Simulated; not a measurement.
The cell comes from COD entry 1538178, which wasn't checked; take it as a given geometry. The listed cell was then made from it by scaling, straining or moving an atom.

LuTe: DFT, r2SCAN, all-electron LAPW, scalar-relativistic.

The relaxation starts from this cell:

```xyz
2
Lattice="0.0000 2.9504 2.9504 2.9504 0.0000 2.9504 2.9504 2.9504 0.0000" Properties=species:S:1:pos:R:3 pbc="T T T"
Lu    0.0000    0.0000    0.0000
Te    2.9504    2.9504    2.9504
```

Output:

```
The last accepted step is kept in <dir> (removed where the run ends without a failure and the disk answers)
LAPW: plane waves up to 8.190 Å⁻¹, error target 1.0e-3 eV per atom; small_component_spin mean_spin; Te in spheres of 1.386 Å, 24 of its electrons in bands, Dirac shells []; Lu in spheres of 1.476 Å, 41 of its electrons in bands, Dirac shells []
Engine: dft
Pseudopotentials: kind: all_electron
Pseudopotential: Lu, LAPW, valence charge 41, Koelling and Harmon's equation, gaussian nucleus
Pseudopotential: Te, LAPW, valence charge 24, Koelling and Harmon's equation, gaussian nucleus
Functional definition: r2SCAN
  parameter k0 = 0.174
  parameter k1 = 0.065
  parameter a1 = 4.9479
  exchange = r2scan_x(k0 = k0, k1 = k1, a1 = a1)
  correlation = r2scan_c
Crystal: 2 atoms, lattice volume = 51.365 Å³
Basis set: ecut = 255.54254046712236 eV, 531 PW (Γ), exchange–correlation at level 3
Bands: 39, of which v1, the nominal top of the filled ones, is band 33 counted from 1 (32 counted from 0)
Symmetry: 48 space group operations
Space group: Fm-3m (ITA 225), of the structure as read, at distance tolerance 3.7e-5 Å
k-points: 47 of 1000
Non-local potential: Lu, projectors of the file, none
Non-local potential: Te, projectors of the file, none
Initial density: superposition of atomic densities (chi_scale 0.1, normalization cell, long waves kept (reshape's long-wave potential 0.00 eV rms))
Initial wavefunctions: plane waves of lowest kinetic energy (no species holds an atomic orbital)
Functional: x = r2scan, c = r2scan; τ floored in thin density (d = 2e-4 eV/Å³)
iter 1 solved again at ethr=3.06e-4 eV; its pass at ethr=1.00e-1 eV (dr2=1.99e-1 eV) is discarded
SCF iter   1: F=—  HF=-581197.258086 eV  |F-HF|=—  |Δ(HF+E_count)|=         —  Δρ=1.42e-2  dr2=2.00e-1  dr2_τ=2.49e-1  ethr=3.06e-4  ⟨swp⟩=2.9  Hψ=11336  notcnv=0
preconditioner: auto → LDOS  [metal: Δε(μ)=0.049 eV  Ē_g=9.772 eV  σ=0.050 eV  W_gap=0.24  n_scr=14 (ndim 8)  ℏωp=24.8 eV  f_vac=0.012  D(μ)=1.12/eV (n_scr^D=8)  β→1.0]
SCF iter   2: F=—  HF=-581197.405451 eV  |F-HF|=—  |Δ(HF+E_count)|=   1.47e-1  Δρ=6.04e-3  dr2=4.07e-2  dr2_τ=2.17e-1  ethr=3.06e-4  ⟨swp⟩=2.0  Hψ=5782  notcnv=0
SCF iter   3: F=—  HF=-581197.419750 eV  |F-HF|=—  |Δ(HF+E_count)|=   1.43e-2  Δρ=2.62e-3  dr2=5.29e-3  dr2_τ=7.43e-1  ethr=6.27e-5  ⟨swp⟩=3.0  Hψ=5862  notcnv=0
iter 4 solved again at ethr=4.48e-7 eV; its pass at ethr=8.14e-6 eV (dr2=2.91e-4 eV) is discarded
SCF iter   4: F=—  HF=-581197.395192 eV  |F-HF|=—  |Δ(HF+E_count)|=   2.46e-2  Δρ=6.69e-4  dr2=2.90e-4  dr2_τ=8.50e-2  ethr=4.48e-7  ⟨swp⟩=2.0  Hψ=9308  notcnv=0
SCF iter   5: F=—  HF=-581197.393479 eV  |F-HF|=—  |Δ(HF+E_count)|=         —  Δρ=5.11e-4  dr2=1.27e-4  dr2_τ=1.47e-3  ethr=4.47e-7  ⟨swp⟩=3.0  Hψ=5669  notcnv=0
the basis was enlarged: its passes take 601.3 KiB over the memory plan, 1 of 1 planned eigensolver slots
SCF iter   6: F=—  HF=-581197.393849 eV  |F-HF|=—  |Δ(HF+E_count)|=   3.70e-4  Δρ=1.23e-4  dr2=9.31e-6  dr2_τ=7.31e-5  ethr=1.95e-7  ⟨swp⟩=3.0  Hψ=5754  notcnv=0
SCF iter   7: F=—  HF=-581197.393855 eV  |F-HF|=—  |Δ(HF+E_count)|=   6.29e-6  Δρ=2.79e-5  dr2=5.06e-7  dr2_τ=2.09e-6  ethr=1.43e-8  ⟨swp⟩=3.0  Hψ=5742  notcnv=0
SCF iter   8: F=-581197.393856 eV  HF=-581197.393856 eV  |F-HF|=2.79e-8  |Δ(HF+E_count)|=   8.02e-7  Δρ=5.10e-6  dr2=1.20e-8  dr2_τ=2.75e-8  ethr=7.78e-10  ⟨swp⟩=3.0  Hψ=5762  notcnv=0
SCF 1 converged in 8 iterations: F = -581197.393856 eV  dr2 = 1.20e-8
relax step   1: F+E_penalty+E_count = -581197.39385602 eV  Δ(F+E_penalty+E_count) = +0.000e0 eV  max|allowed force component| = 7.067e-30 eV/Å  Δτ_max = 0.0000 Å  P = +4.850 GPa  Ω = 51.365 Å³  (8 SCF iters, accepted)
Crystal: 2 atoms, lattice volume = 58.469 Å³
Basis set: ecut = 234.39965917254148 eV, 531 PW (Γ), exchange–correlation at level 3
Initial density: handed on by an earlier stage of this run
Initial wavefunctions: those handed on with the density
iter 1 solved again at ethr=2.99e-5 eV; its pass at ethr=1.00e-1 eV (dr2=1.94e-2 eV) is discarded
SCF iter   1: F=—  HF=-581197.388013 eV  |F-HF|=—  |Δ(HF+E_count)|=         —  Δρ=3.68e-3  dr2=1.95e-2  dr2_τ=3.41e-4  ethr=2.99e-5  ⟨swp⟩=3.5  Hψ=9441  notcnv=0
preconditioner: auto → LDOS  [metal: Δε(μ)=0.016 eV  Ē_g=9.531 eV  σ=0.050 eV  W_gap=0.08  n_scr=14 (ndim 8)  ℏωp=23.3 eV  f_vac=0.065  D(μ)=1.42/eV (n_scr^D=14)  β→1.0]
iter 2 solved again at ethr=1.69e-6 eV; its pass at ethr=2.99e-5 eV (dr2=1.10e-3 eV) is discarded
SCF iter   2: F=—  HF=-581197.387077 eV  |F-HF|=—  |Δ(HF+E_count)|=   9.36e-4  Δρ=1.13e-3  dr2=1.10e-3  dr2_τ=9.88e-2  ethr=1.69e-6  ⟨swp⟩=2.0  Hψ=9144  notcnv=0
SCF iter   3: F=—  HF=-581197.389186 eV  |F-HF|=—  |Δ(HF+E_count)|=   2.11e-3  Δρ=6.73e-4  dr2=4.89e-4  dr2_τ=2.27e-1  ethr=1.69e-6  ⟨swp⟩=3.0  Hψ=5849  notcnv=0
SCF iter   4: F=—  HF=-581197.383313 eV  |F-HF|=—  |Δ(HF+E_count)|=   5.87e-3  Δρ=4.64e-4  dr2=2.29e-4  dr2_τ=4.39e-3  ethr=7.53e-7  ⟨swp⟩=3.0  Hψ=5666  notcnv=0
SCF iter   5: F=—  HF=-581197.383325 eV  |F-HF|=—  |Δ(HF+E_count)|=   1.26e-5  Δρ=1.37e-4  dr2=1.70e-5  dr2_τ=3.75e-4  ethr=3.53e-7  ⟨swp⟩=3.0  Hψ=5621  notcnv=0
SCF iter   6: F=—  HF=-581197.383315 eV  |F-HF|=—  |Δ(HF+E_count)|=   1.01e-5  Δρ=3.95e-5  dr2=1.56e-6  dr2_τ=1.86e-6  ethr=2.61e-8  ⟨swp⟩=2.9  Hψ=5591  notcnv=0
SCF iter   7: F=-581197.383316 eV  HF=-581197.383316 eV  |F-HF|=7.79e-8  |Δ(HF+E_count)|=   5.32e-7  Δρ=7.65e-6  dr2=4.50e-8  dr2_τ=1.41e-8  ethr=2.40e-9  ⟨swp⟩=3.0  Hψ=5751  notcnv=0
SCF 2 converged in 7 iterations: F = -581197.383316 eV  dr2 = 4.50e-8
relax step   2: F+E_penalty+E_count = -581197.38331581 eV  Δ(F+E_penalty+E_count) = +1.054e-2 eV  max|allowed force component| = 6.738e-31 eV/Å  Δτ_max = 0.0000 Å  P = -4.258 GPa  Ω = 58.469 Å³  (7 SCF iters, rejected (line search))
Crystal: 2 atoms, lattice volume = 54.752 Å³
Basis set: ecut = 244.89309861199433 eV, 531 PW (Γ), exchange–correlation at level 3
iter 1 solved again at ethr=8.08e-6 eV; its pass at ethr=1.00e-1 eV (dr2=5.25e-3 eV) is discarded
SCF iter   1: F=—  HF=-581197.440473 eV  |F-HF|=—  |Δ(HF+E_count)|=         —  Δρ=2.01e-3  dr2=5.27e-3  dr2_τ=1.91e-5  ethr=8.08e-6  ⟨swp⟩=3.3  Hψ=9466  notcnv=0
preconditioner: auto → LDOS  [metal: Δε(μ)=0.061 eV  Ē_g=9.727 eV  σ=0.050 eV  W_gap=0.29  n_scr=14 (ndim 8)  ℏωp=24.1 eV  f_vac=0.041  D(μ)=1.16/eV (n_scr^D=8)  β→1.0]
iter 2 solved again at ethr=4.29e-7 eV; its pass at ethr=8.08e-6 eV (dr2=2.79e-4 eV) is discarded
SCF iter   2: F=—  HF=-581197.439710 eV  |F-HF|=—  |Δ(HF+E_count)|=   7.63e-4  Δρ=6.13e-4  dr2=2.79e-4  dr2_τ=1.89e-2  ethr=4.29e-7  ⟨swp⟩=2.0  Hψ=9266  notcnv=0
SCF iter   3: F=—  HF=-581197.440524 eV  |F-HF|=—  |Δ(HF+E_count)|=   8.14e-4  Δρ=3.03e-4  dr2=8.50e-5  dr2_τ=6.04e-2  ethr=4.29e-7  ⟨swp⟩=3.0  Hψ=5820  notcnv=0
SCF iter   4: F=—  HF=-581197.439034 eV  |F-HF|=—  |Δ(HF+E_count)|=   1.49e-3  Δρ=2.39e-4  dr2=5.20e-5  dr2_τ=3.46e-4  ethr=1.31e-7  ⟨swp⟩=3.0  Hψ=5828  notcnv=0
SCF iter   5: F=—  HF=-581197.439057 eV  |F-HF|=—  |Δ(HF+E_count)|=   2.23e-5  Δρ=7.29e-5  dr2=4.47e-6  dr2_τ=7.83e-5  ethr=8.00e-8  ⟨swp⟩=3.0  Hψ=5612  notcnv=0
SCF iter   6: F=—  HF=-581197.439055 eV  |F-HF|=—  |Δ(HF+E_count)|=   2.20e-6  Δρ=2.02e-5  dr2=3.58e-7  dr2_τ=7.12e-7  ethr=6.88e-9  ⟨swp⟩=3.0  Hψ=5651  notcnv=0
SCF iter   7: F=-581197.439055 eV  HF=-581197.439055 eV  |F-HF|=2.08e-8  |Δ(HF+E_count)|=   4.14e-7  Δρ=3.90e-6  dr2=9.53e-9  dr2_τ=2.27e-10  ethr=5.51e-10  ⟨swp⟩=3.0  Hψ=5751  notcnv=0
SCF 3 converged in 7 iterations: F = -581197.439055 eV  dr2 = 9.53e-9
relax step   3: F+E_penalty+E_count = -581197.43905494 eV  Δ(F+E_penalty+E_count) = -4.520e-2 eV  max|allowed force component| = 7.067e-31 eV/Å  Δτ_max = 0.0000 Å  P = -0.292 GPa  Ω = 54.752 Å³  (7 SCF iters, accepted)
Crystal: 2 atoms, lattice volume = 54.538 Å³
Basis set: ecut = 245.53332794587084 eV, 531 PW (Γ), exchange–correlation at level 3
iter 1 solved again at ethr=2.45e-8 eV; its pass at ethr=1.00e-1 eV (dr2=1.59e-5 eV) is discarded
SCF iter   1: F=—  HF=-581197.439265 eV  |F-HF|=—  |Δ(HF+E_count)|=         —  Δρ=1.18e-4  dr2=1.77e-5  dr2_τ=2.86e-7  ethr=2.45e-8  ⟨swp⟩=4.4  Hψ=9651  notcnv=0
preconditioner: auto → LDOS  [metal: Δε(μ)=0.059 eV  Ē_g=9.734 eV  σ=0.050 eV  W_gap=0.28  n_scr=14 (ndim 8)  ℏωp=24.1 eV  f_vac=0.046  D(μ)=1.15/eV (n_scr^D=8)  β→1.0]
iter 2 solved again at ethr=1.55e-9 eV; its pass at ethr=2.45e-8 eV (dr2=1.01e-6 eV) is discarded
SCF iter   2: F=—  HF=-581197.439264 eV  |F-HF|=—  |Δ(HF+E_count)|=   1.33e-6  Δρ=3.61e-5  dr2=1.01e-6  dr2_τ=9.26e-5  ethr=1.55e-9  ⟨swp⟩=2.0  Hψ=9268  notcnv=0
SCF iter   3: F=—  HF=-581197.439266 eV  |F-HF|=—  |Δ(HF+E_count)|=   2.24e-6  Δρ=1.95e-5  dr2=3.52e-7  dr2_τ=2.16e-4  ethr=1.55e-9  ⟨swp⟩=3.0  Hψ=5825  notcnv=0
SCF iter   4: F=—  HF=-581197.439261 eV  |F-HF|=—  |Δ(HF+E_count)|=   5.28e-6  Δρ=1.40e-5  dr2=1.89e-7  dr2_τ=6.87e-6  ethr=5.42e-10  ⟨swp⟩=3.0  Hψ=5747  notcnv=0
SCF iter   5: F=—  HF=-581197.439261 eV  |F-HF|=—  |Δ(HF+E_count)|=   7.75e-8  Δρ=4.25e-6  dr2=1.50e-8  dr2_τ=4.60e-7  ethr=2.91e-10  ⟨swp⟩=3.0  Hψ=5640  notcnv=0
SCF iter   6: F=-581197.439261 eV  HF=-581197.439261 eV  |F-HF|=9.31e-10  |Δ(HF+E_count)|=   1.71e-8  Δρ=1.15e-6  dr2=1.17e-9  dr2_τ=5.08e-10  ethr=2.31e-11  ⟨swp⟩=3.0  Hψ=5658  notcnv=0
SCF 4 converged in 6 iterations: F = -581197.439261 eV  dr2 = 1.17e-9
relax step   4: F+E_penalty+E_count = -581197.43926056 eV  Δ(F+E_penalty+E_count) = -2.056e-4 eV  max|allowed force component| = 9.269e-30 eV/Å  Δτ_max = 0.0000 Å  P = -0.015 GPa  Ω = 54.538 Å³  (6 SCF iters, accepted)
iter 1 solved again at ethr=1.89e-12 eV; its pass at ethr=1.00e-1 eV (dr2=1.23e-9 eV) is discarded
SCF iter   1: F=—  HF=-581197.439271 eV  |F-HF|=—  |Δ(HF+E_count)|=         —  Δρ=1.17e-6  dr2=1.25e-9  dr2_τ=5.44e-10  ethr=8.42e-12 (applied; sched 1.89e-12)  ⟨swp⟩=4.4  Hψ=9497  notcnv=0
preconditioner: auto → LDOS  [metal: Δε(μ)=0.059 eV  Ē_g=9.734 eV  σ=0.050 eV  W_gap=0.28  n_scr=14 (ndim 8)  ℏωp=24.1 eV  f_vac=0.046  D(μ)=1.16/eV (n_scr^D=8)  β→1.0]
iter 2 solved again at ethr=1.00e-12 eV; its pass at ethr=1.89e-12 eV (dr2=1.03e-10 eV) is discarded
SCF iter   2: F=-581197.439271 eV  HF=-581197.439271 eV  |F-HF|=6.98e-10  |Δ(HF+E_count)|=   1.72e-7  Δρ=3.62e-7  dr2=1.03e-10  dr2_τ=7.52e-10  ethr=6.43e-12 (applied; sched 1.00e-12)  ⟨swp⟩=2.0  Hψ=9717  notcnv=0
SCF 5 converged in 2 iterations: F = -581197.439271 eV  dr2 = 1.03e-10
relax step   5: F+E_penalty+E_count = -581197.43927096 eV  Δ(F+E_penalty+E_count) = -1.039e-5 eV  max|allowed force component| = 5.588e-30 eV/Å  Δτ_max = 0.0000 Å  P = -0.015 GPa  Ω = 54.538 Å³  stress off target by 1.49e-2 GPa  SCF on the basis re-selected at this cell (its energy is not comparable with the rows above)  (2 SCF iters)
basis re-selected at this cell: Δ(F+E_penalty+E_count) = -1.039e-5 eV, ΔP = +0.000 GPa vs the last step (what re-selecting the basis moved, after the strain that the cell walked since its last selection, with what the two solves' SCF thresholds leave and, on support functions, any second-order correction that the steps lacked; it is no measure of the basis error at this ecutwfc). This SCF's stress stands 1.49e-2 GPa from its target on what of the cell is left free (relax.cell.stress_tol is 5.00e-2 GPa) and its largest allowed force component is 5.59e-30 eV/Å (relax.f_tol is 5.00e-3 eV/Å): within both
SCF converged after 2 iterations
Free energy (F): -581197.439271 eV
Harris-Foulkes:  -581197.439271 eV  (|F-HF|=6.98e-10)
Internal energy: -581197.429844 eV  (E = F + TS)
E sigma→0 (E₀):  -581197.434558 eV
Entropy (-TS):   -0.009427 eV (-4.713 meV/atom)
Fermi energy:    16.745937 eV
--- Per-component energies (eV) ---
  E_band       = -4856.317532
  E_kinetic    = 634767.867449
  E_xc         = -13073.427648
  E_electrostatic = -1202891.869645  (all electrons and nuclei)
  E_smearing   = -0.009427  (= −TS)
  E_closure    = 0.000000  (closes the sum)
  Σ components = -581197.439271   (vs F -581197.439271, Δ=0.00e0)
  Basis errors (estimates in eV, not in F): energy 5.1e-4 per atom: plane waves 4.6e-4 (3.5e-4 summed), levels above the bands 1.6e-52, relativity 5.7e-7, radial functions 4.6e-5, core shells 1.2e-8; eigenvalues (radial functions only) 7.6e-7; not estimated: angular momenta, meshes, grids; target (lapw.basis_error) 1.0e-3; muffin-tin radii Te 1.414 Å, Lu 1.505 Å
--- Forces (eV/Å), atoms counted from 1 ---
  atom   1  Lu    -0.00000000     0.00000000     0.00000000
  atom   2  Te     0.00000000     0.00000000    -0.00000000
  max |Σ_I F_I| component: 9.86e-30 eV/Å
--- Stress (GPa, compression-positive) ---
       -0.014864      -0.000000      -0.000000
       -0.000000      -0.014864      -0.000000
       -0.000000      -0.000000      -0.014864
  P = ⅓ Tr σ = -0.0149 GPa (-0.149 kbar)
--- Relaxed structure (4 steps of the walk, 3 accepted, 1 SCFs on fresh bases) ---
  F+E_penalty+E_count = -581197.43927096 eV   max|allowed force component| = 5.588e-30 eV/Å   (the final SCF, on the basis selected at the relaxed cell)
  cell:  # Å, volume = 54.5379 Å³
    - [-1.2101508417341964e-34, 3.009927834277586, 3.009927834277586]
    - [3.009927834277586, -8.088903118300256e-34, 3.009927834277586]
    - [3.009927834277586, 3.009927834277586, -2.5476860164477963e-35]
  atoms:
    - { symbol: Lu, position: [5.4112521927360333e-48, -2.473715288107901e-48, -4.9474305762158016e-48] }
    - { symbol: Te, position: [0.49999999999999994, 0.49999999999999994, 0.49999999999999994] }
```

Timing: the run behind this (2 atoms in its input) took 38 s of wall time on one thread of AMD EPYC 9R45 (Zen 5). Launch command: `dft run input.yaml --threads 1 --pin off --max-ram 2048MiB --backend cpu --events-out ev --progress --plain --runs-dir out`. The host was shared with other jobs. The program was a development build.
